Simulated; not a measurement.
# Convergence test, CuO

Level of theory: DFT PBEsol, scalar-relativistic, plane waves, PAW.

```
Cu O
1.0
     2.34465   -1.71340    0.00000
     2.34465    1.71340    0.00000
    -0.86055    0.00000    5.05944
Cu O
2 2
Direct
  0.00320 0.49680 0.00000
  0.49680 0.00320 0.50000
  0.57140 0.40560 0.25370
  0.40560 0.57140 0.75370
```

```
Γ-centred k-mesh               : 16×16×8
occupation rule                : Gaussian smearing, 0.1 eV
spin treatment                 : unpolarised
valence charge of the PAW sets : Cu 19, O 6
```

The atoms are held and the plane-wave cutoff is swept. Energies are extrapolated to zero smearing and count from the reference run, 850 eV. The cell isn't necessarily relaxed at this level. Pressure is positive in compression and holds a correction for the finite cutoff (Pulay stress).

Times are rough; the reference took 2.6 min on 1 thread of Intel(R) Xeon(R) Processor @ 2.70GHz, with other jobs on the host, peak memory 1.5 GiB.

| cutoff (eV) | ΔE (meV/atom) | P (GPa) | largest change of a force component (eV/Å) | plane waves at Γ | wall time (s) |
| --- | --- | --- | --- | --- | --- |
| 150 | ? | ? | ? | ? | ? |
| 200 | 10727 | 25.58 | 0.913 | 267 | 36 |
| 250 | 2100 | -4.85 | 0.146 | 371 | 22 |
| 300 | 370 | -4.44 | 0.035 | 477 | 39 |
| 350 | ? | ? | ? | ? | ? |
| 380 | 20.8 | -2.73 | 0.006 | 687 | 53 |
| 420 | 5.60 | -2.71 | 0.002 | 789 | 72 |
| 460 | 1.91 | -2.69 | 0.000 | 893 | 54 |
| 520 | ? | ? | ? | ? | ? |
| 600 | ? | ? | ? | ? | ? |
| 700 | 0.22 | -2.70 | 0.000 | 1707 | 130 |
| 850 | 0.00 | -2.70 | 0.000 | 2281 | 160 |

Fill in the withheld rows.

The withheld rows:

```tsv
cutoff (eV)	ΔE (meV/atom)	P (GPa)	largest change of a force component (eV/Å)	plane waves at Γ	wall time (s)
150	54579	42.47	2.183	169	24
350	60.8	-2.94	0.006	617	38
520	0.81	-2.69	0.000	1129	68
600	0.43	-2.70	0.000	1353	94
```